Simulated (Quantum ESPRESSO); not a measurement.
# CaZn under changes of volume

One of the cells (28.788 Å³/atom); the others are scaled copies at fixed shape and fractional positions:

```xyz
2
Lattice="3.9182 0.0000 0.0000 -1.9591 3.3932 0.0000 0.0000 0.0000 4.3306" Properties=species:S:1:pos:R:3 pbc="T T T"
Zn    1.9591    1.1311    2.1653
Ca    0.0000    0.0000    0.0000
```

The cell comes from a database or a generator and needn't be the stable form of this composition.

| Item | Value |
| --- | --- |
| Program | Quantum ESPRESSO 7.5 |
| Functional | PBE |
| Potentials or basis | SSSP 1.3 efficiency PBE |
| Cutoff | 748 eV |
| Density cutoff | 5987 eV |
| k mesh | 8 × 8 × 6 |
| Occupations | fermi-dirac, width 0.05 eV |
| Spin | no spin polarisation |

```csv
volume (Å³/atom),energy over the lowest point (meV/atom),pressure (GPa)
27.061,?,?
27.637,1.94,0.8
28.213,0.00,0.2
28.788,0.06,-0.3
29.364,1.94,-0.8
29.940,5.46,-1.2
30.516,10.48,-1.6
```

Problem. What does the run at 27.061 Å³/atom give?

Solution. Energy over the lowest point 6.08 meV/atom; pressure 1.4 GPa.

Worked out: A Birch-Murnaghan fit of order 3 (a polynomial in V^(-2/3)) to the other rows has its minimum at 28.48 Å³/atom with B0 = V·E''(V) = 26 GPa and B' = 3.9 at fixed shape and positions, which overstates the stiffness. It gives 6.09 meV/atom at 27.061 Å³/atom, against the run's 6.08, and -dE/dV = 1.5 GPa, against 1.4.

Energies are extrapolated to zero smearing.

Time and hardware: 7 timed runs behind this (PBE single point; inputs of 2 atoms) took 82 to 90 s of wall time each (median 86 s), on one thread of AMD EPYC 7571. Launch command: `OMP_NUM_THREADS=1 pw.x -in pw.in > pw.out`. The hosts were shared with other jobs, which can slow a run.
